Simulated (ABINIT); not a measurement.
An input for ABINIT 10.8.3 (patched build) (TiOs3):

run.abi

```
# Datasets
ndtset 2

# Pseudopotentials
pp_dirpath "./"
pseudos "Os.GGA_PBE-JTH.xml, Ti.GGA_PBE-JTH.xml"

# Structure
acell 3.8752835606 3.8702259268 3.919141822 Angstrom
rprim
     0.9999792117    -0.0028715318     0.0057732550
    -0.0028752843     0.9999343897    -0.0110882416
     0.0057086477    -0.0109498462     0.9999237532
ntypat 2
znucl 76 22
natom 4
typat 1 1 1 2
chkprim 0
chksymtnons 0
tolsym 1.0e-6
xred
            0.0            1/2            1/2
            1/2            0.0            1/2
            1/2            1/2            0.0
            0.0            0.0            0.0

# Plane-wave basis
ecut 13.0
pawecutdg 26.0
pawxcdev 0

# k points
ngkpt 8 8 8
nshiftk 1
shiftk 0.0 0.0 0.0

# Exchange and correlation
ixc -109134

# Bands and occupations
nband 26
occopt 4
tsmear 0.00499791

# SCF cycle
nstep 60

# Output
prteig 0
prtebands 0
prtwf 0
prtden 0
prtpot 0

# Dataset 1: ground state
kptopt1 1
tolvrs1 1.0e-11
prtwf1 1
tolwfr1 1.0e-14
nbdbuf1 4
nline1 6

# Dataset 2: response at q = 0 to atomic displacements
rfphon2 1
rfatpol2 1 4
rfdir2 1 1 1
getwfk2 1
kptopt2 1
nqpt2 1
qpt2 0.0 0.0 0.0
tolvrs2 1.0e-8
```

Potentials or basis: JTH PAW PBE v2.0.

The run is started by

```bash
$ abinit run.abi > log 2>&1
```

Problem. How does this run end?

Solution. The run stopped without a result. It printed:

run.abo:

```text
.Version 10.8.3 of ABINIT
 DATASET    1 : space group P-1 (#  2); Bravais aP (primitive triclinic)
================================================================================
 Values of the parameters that define the memory need for DATASET  1.
     intxc =       0    ionmov =       0      iscf =      17    lmnmax =      18
     lnmax =       6     mgfft =      27  mpssoang =       3    mqgrid =    3001
     natom =       4  nloc_mem =       2    nspden =       1   nspinor =       1
    nsppol =       1      nsym =       2    n1xccc =       1    ntypat =       2
    occopt =       4   xclevel =       2
       mpw =         907          nfft =       15552          nkpt =         260
[... 94 lines left out ...]

 chkinp: Checking input parameters for consistency, jdtset=   2.

--- !ERROR
message: |
    The input variable optdriver=  1 which implies response functions.
    Also qptn is null, and there is no non-collinear magnetism.
    This requires kptopt 3 or 2 (or 0 for expert users) or nsym=1, or non-self-consistent calculation (iscf<0).
    Set kptopt to 2 to let the code reduce the k with the correct small group of symmetries.
...

Checking consistency of input data against itself revealed some problem(s).
So, stopping. The details of the problem(s) are given in the error file or the standard output file (= "log" file).
In parallel, the details might not even be printed there. Then, try running in sequential to see the details.

--- !ERROR
message: |
    Checking consistency of input data against itself gave 1 inconsistency.
    The details of the problem can be FOUND ABOVE (or in output or log file).
    In parallel, the details might not even be printed there. Then, try running in sequential to see the details.
...
```

The PW91 phonon run behind this lasted 0.25 s of wall time on one thread of Arm Neoverse V1. The host was shared with other jobs.
